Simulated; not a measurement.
# Which element?

Cell vectors (Å):

```
0.0000 3.2443 3.2443
3.2443 0.0000 3.2443
3.2443 3.2443 0.0000
```

```
atom       a       b       c
   X  0.2500  0.2500  0.2500
   X  0.7500  0.7500  0.7500
   X  0.5000  0.5000  0.5000
  Sb  0.0000  0.0000  0.0000
```

Method: PBEsol, all-electron LAPW, scalar-relativistic. k mesh 6×6×6, strains of ±0.008, fixed occupations.

Elastic constants of a crystal by Kohn-Sham DFT: slopes of the stress over finite engineering strains of the given cell, Voigt indices, Cartesian axes as in the cell vectors.

| index | elastic (GPa) |
| --- | --- |
| 11 | 48.6 |
| 12 | 26.3 |
| 44 | 50.4 |

Q: All X atoms are one element. Which one was computed?

A: Li; the crystal is Li₃Sb (Fm-3m).

Timing: the PBEsol elastic-constant run behind this (4 atoms in its input) took 11 s (wall time) on 2 threads of AMD EPYC 9R45 (Zen 5), with a peak memory of 0.38 GiB. The host was shared, and the program was a development build.
